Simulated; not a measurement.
Task: a test of the smearing width of MgNiH3, space group Pm-3m, with the DFT code, driven from Python. Give the script and its output. Use (first run): PBEsol, PAW, cutoff 260 eV, 6×6×6 k-points, cold smearing of 0.3 eV, collinear spin. The script varies width (eV): 0.3, 0.2, 0.1, 0.05.

```yaml
crystal:
  lattice:
    - [3.31395, 0.00000, 0.00000]
    - [0.00000, 3.31395, 0.00000]
    - [0.00000, 0.00000, 3.31395]
  atoms:
    - { symbol: Mg, position: [0.00000, 0.00000, 0.00000] }
    - { symbol: Ni, position: [0.50000, 0.50000, 0.50000] }
    - { symbol: H, position: [0.50000, 0.50000, 0.00000] }
    - { symbol: H, position: [0.50000, 0.00000, 0.50000] }
    - { symbol: H, position: [0.00000, 0.50000, 0.50000] }
```

Script `smear_mgnih3.py`:
```python
"""Smearing width test for MgNiH3."""

import argparse
import warnings

import dft as az

parser = argparse.ArgumentParser(description="Smearing width test for MgNiH3.")
parser.add_argument("--ecut", type=float, default=260.0, help="plane-wave cutoff (eV)")
parser.add_argument("--kmesh", type=int, nargs=3, required=True, help="k-point sampling")
parser.add_argument("--xc", default="pbesol", help="exchange-correlation functional")
parser.add_argument("--tolerance", type=float, default=1e-06, help="SCF tolerance (eV)")
args = parser.parse_args()

warnings.simplefilter("ignore", az.DeckWarning)

lattice = az.Lattice.of(
    [3.31395467, 0.0, 0.0],
    [0.0, 3.31395467, 0.0],
    [0.0, 0.0, 3.31395467],
)
sites = [
    ("Mg", [0.0, 0.0, 0.0]),
    ("Ni", [0.5, 0.5, 0.5]),
    ("H", [0.5, 0.5, 0.0]),
    ("H", [0.5, 0.0, 0.5]),
    ("H", [0.0, 0.5, 0.5]),
]
mgnih3 = az.Crystal(lattice=lattice)
for symbol, position in sites:
    mgnih3 = mgnih3.atom(symbol, position)
mgnih3 = mgnih3.moments(Ni=2.0)

model = (
    mgnih3.calculation()
    .basis(args.ecut, density_ratio=4)
    .spin(az.SpinTreatment.COLLINEAR)
    .mixing("msr1")
    .kpoints(*args.kmesh, shift=0.5)
    .eigensolver("davidson", mixed_precision=False)
    .functional(args.xc)
    .scf(tolerance=args.tolerance)
    .pseudopotentials("paw")
)

rows = []
for value in [0.3, 0.2, 0.1, 0.05]:
    data = model.occupations("cold", width=value).run(threads=1, pin="off").report
    rows.append((value, data["free_energy_ev"] / len(data["lattice"]["sites"]), data["n_iterations"], data["magnetization_mub"], data["n_kpoints"]))

print("  width (eV)   F/atom (eV)    iterations  moment (muB)      k-points")
for row in rows:
    print(f"{str(row[0]):>12s}  {row[1]:12.5f}  {row[2]:12d}  {row[3]:12.3f}  {row[4]:12d}")

# the last row is the reference
for row in rows[:-1]:
    shift = 1000 * (row[1] - rows[-1][1])
    print(f"{row[0]}: {shift:+.2f} meV/atom" + ("  (within 1 meV)" if abs(shift) < 1 else ""))
```

`python smear_mgnih3.py --kmesh 6 6 6` gives:
```text
RunWarning: the starting moments were not kept: the SCF closed with an absolute magnetisation of 5.4e-7 μB, where they sum to 2 μB in size (1 site). That is at most 0.1 of that sum. Measured as dr2_m [...]
  width (eV)   F/atom (eV)    iterations  moment (muB)      k-points
         0.3   -1552.63646            14         0.000            10
         0.2   -1552.63576            14         0.000            10
         0.1   -1552.63554            15        -0.000            10
        0.05   -1552.63534            15         0.000            10
0.3: -1.12 meV/atom
0.2: -0.42 meV/atom  (within 1 meV)
0.1: -0.20 meV/atom  (within 1 meV)
```
(Warnings from the package without file and line, shortened, repeats left out.)

Going from 0.05 to 0.3 eV changes F by -1.1 meV an atom. This scheme is built to cancel the term in the square of the width, so the shifts stay small and are partly the mesh's error.

The cutoff lies under the one recommended for these potentials. The SCF didn't keep the moments it started from (some shrank, vanished or turned); what is printed is the state reached. For a metal this k-point mesh is coarse: on a finer one energies can move by several to tens of meV an atom and pressures by half a GPa or more, differences at one mesh by less. The overall sign of a collinear moment is arbitrary, and semilocal functionals can give small moments to compounds that are paramagnetic. The narrowest width needs the finest mesh, so the last row is no converged reference. The structure comes from a database of computed cells and needn't be a stable or known phase. The script silences the warnings on its input, which a real study should read. It ran for 6.7 s on 1 thread of Intel(R) Xeon(R) Processor @ 2.30GHz (shared host), peak memory 0.43 GiB.
